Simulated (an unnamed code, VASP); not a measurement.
This is a calculation of MgSi for VASP 6.6.1.

File POSCAR:

```
MgSi
5.6302
    0.266866541153     -0.963734147988      0.000000000000
    0.266866541153      0.963734147988      0.000000000000
    0.000000000000      0.000000000000      0.770874569287
Si Mg
2 2
Direct
    0.5706380000      0.4293620000      0.7500000000
    0.4293620000      0.5706380000      0.2500000000
    0.1683810000      0.8316190000      0.2500000000
    0.8316190000      0.1683810000      0.7500000000
```

INCAR.step1

```
SYSTEM = MgSi
  PREC = Accurate
  ENCUT = 520
  EDIFF = 1E-5
  ISMEAR = 0
  SIGMA = 0.1
  LREAL = .FALSE.
  LASPH = .TRUE.
  NELM = 100
  ALGO = Normal
  ISIF = 2
  LWAVE = .TRUE.
  NBANDS = 14
  GGA = PE
```

INCAR.step2

```
SYSTEM = MgSi
  PREC = Accurate
  ENCUT = 520
  EDIFF = 1E-6
  ISMEAR = 0
  SIGMA = 0.1
  LREAL = .FALSE.
  LASPH = .TRUE.
  NELM = 100
  ALGO = Normal
  ISIF = 2
  LWAVE = .FALSE.
  LCHARG = .TRUE.
  METAGGA = R2SCAN
  LHFCALC = .TRUE.
  AEXX = 0.1
  LMIXTAU = .TRUE.
  PRECFOCK = Fast
  IVDW = 12
  VDW_S6 = 1.0
  VDW_S8 = 1.1236
  VDW_A1 = 0.4709
  VDW_A2 = 5.9157
  LELF = .TRUE.
  LVHAR = .TRUE.
  NBANDS = 14
  ISTART = 1
```

KPOINTS

```
Automatic mesh
0
G
  5 5 3
  0 0 0
```

Potentials or basis: VASP PAW PBE potentials, release 64 (Si, Mg).

Run with:

```sh
$ cat potpaw_PBE.64/Si/POTCAR potpaw_PBE.64/Mg/POTCAR > POTCAR
$ cp INCAR.step1 INCAR
$ mpirun -np 1 vasp_std > vasp.out
$ cp INCAR.step2 INCAR
$ mpirun -np 1 vasp_std > vasp.out
```

**Question.** Set up the same calculation for the unnamed code. Potentials there: unnamed-code PAW.

**Answer.** As run (the cutoff follows the program's own potentials):

Contents of input.yaml:

```yaml
crystal:
  lattice:
    - [1.502512, -5.426016, 0.0]
    - [1.502512, 5.426016, 0.0]
    - [0.0, 0.0, 4.340178]
  atoms:
    - { symbol: Si, position: [0.570638, 0.429362, 0.75] }
    - { symbol: Si, position: [0.429362, 0.570638, 0.25] }
    - { symbol: Mg, position: [0.168381, 0.831619, 0.25] }
    - { symbol: Mg, position: [0.831619, 0.168381, 0.75] }
hamiltonian:
  xc: r2scanh
  pseudopotentials: { kind: paw }
  dispersion: d3bj
kpoints:
  mp_grid: { grid: [5, 5, 3] }
scf:
  occupations: { method: gaussian, width: 0.1 }
output:
  forces: true
  stress: true
  eigenvalues: true
```

Potentials or basis: unnamed-code PAW.

Launch:

```bash
$ dft run input.yaml --threads 2 --pin off --max-ram 5632MiB --backend cpu --events-out ev --progress --plain --runs-dir out
```

Both were run:

|  | VASP | unnamed code | unnamed code less VASP |
| --- | --- | --- | --- |
| gap on the k mesh at the Fermi level (eV) | none | none | - |
| pressure (GPa) | -4.0 | -3.7 | +0.32 |
| largest component of the traceless stress (GPa) | 3.63 | 3.67 | +0.046 |
| rms of the force components (eV/Å) | 0.163 | 0.166 | +0.0029 |
| dispersion energy (meV/atom) | -194.9 | -195.0 | -0.09 |

Atom by atom the forces differ by 0.003 eV/Å (rms over components). A gap of «none» marks a metal or a gap that the smearing closes. The two sets of potentials don't hold the same shells in valence.

Caveats: the k mesh is coarse (spacing up to 0.48 Å⁻¹), so the values aren't converged, least of all with exact exchange; pairwise dispersion overbinds metals, which lowers pressure and volume; the PAW data sets were made with another functional, which shifts forces and pressure a little (VASP); the PAW data sets come from PBE, with cores solved anew for the run's functional, which leaves a small shift of forces and pressure (unnamed code); the dispersion damping was fitted for another functional or another form of the correction (unnamed code); the thresholds are loose for stress (unnamed code).

How long it took:

- unnamed code: 35 s of wall time on 2 threads of an Arm Neoverse V2, started by `dft run input.yaml --threads 2 --pin off --max-ram 5632MiB --backend cpu --events-out ev --progress --plain --runs-dir out`.

Each time is that of a single run on a shared host, so it is rough. A time includes anything else that the run computed. The unnamed code was a development build.
